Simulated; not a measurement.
EuCd2Sb2:

```
Eu Sb Cd
1.0
     4.74392    0.00000    0.00000
    -2.37196    4.10836    0.00000
     0.00000    0.00000    7.70452
Eu Sb Cd
1 2 2
Direct
  0.00000 0.00000 0.00000
  0.33333 0.66667 0.24559
  0.66667 0.33333 0.75441
  0.33333 0.66667 0.63470
  0.66667 0.33333 0.36530
```

The cell is a database's computed one.

- Program: an electronic-structure code
- Task: relaxation of cell and atoms
- Functional: PBEsol
- Dispersion: D3(BJ)
- Potentials or basis: built-in PAW
- Cutoff: 420 eV (not typed: the program's choice for these potentials)
- k mesh: 7 × 7 × 4
- Occupations: fermi-dirac, width 0.05 eV
- Spin: collinear spin, ferromagnetic start
- Starting moments: [7.0, 0.0, 0.0, 0.0, 0.0] μB

At the start: volume 30.03 Å³/atom.

Q: How do energy, volume and symmetry change on relaxing?

A: It ends after 6 steps and the volume is 26.98 Å³/atom (-10.2 %); space group P-3m1 (No. 164, to 0.05 Å); moment 6.96 μB per cell.

The path:
```
step  energy change (eV)  largest force (eV/Å)  volume (Å³)
   1              0.0000                0.0063       150.16
   2             -0.2152                0.1772       132.17
   3             -0.2341                0.0845       135.35
   4             -0.2357                0.0067       135.07
   5             -0.2359                0.0021       134.88
   6             -0.2312                0.0021       134.88
```

Final structure:
```yaml
crystal:
  lattice:
    - [4.62991, 0.00000, 0.00000]
    - [-2.31495, 4.00962, 0.00000]
    - [0.00000, 0.00000, 7.26557]
  atoms:
    - { symbol: Eu, position: [0.00000, 0.00000, 0.00000] }
    - { symbol: Sb, position: [0.33333, 0.66667, 0.23686] }
    - { symbol: Sb, position: [0.66667, 0.33333, 0.76314] }
    - { symbol: Cd, position: [0.33333, 0.66667, 0.63760] }
    - { symbol: Cd, position: [0.66667, 0.33333, 0.36240] }
```

Caveat: the plane-wave basis is chosen anew once the cell has moved, so the energies of steps on either side of that aren't comparable; a cell with one magnetic atom can't hold antiferromagnetic order, which such compounds often take; without U or exact exchange the f levels are misplaced, which can shift volumes; the PAW data sets come from PBE, with cores solved anew for the run's functional, which leaves a small shift of forces and pressure.

Cost: the PBEsol+D3(BJ) cell relaxation behind this (5 atoms in its input) took 63 s on 2 threads of Intel Xeon 6975P-C (Granite Rapids), with a peak memory of 0.75 GiB. Command: `dft run input.yaml --threads 2 --pin off --max-ram 5632MiB --backend cpu --events-out ev --progress --plain --runs-dir out`. The host was shared with other jobs. The program was a development build.
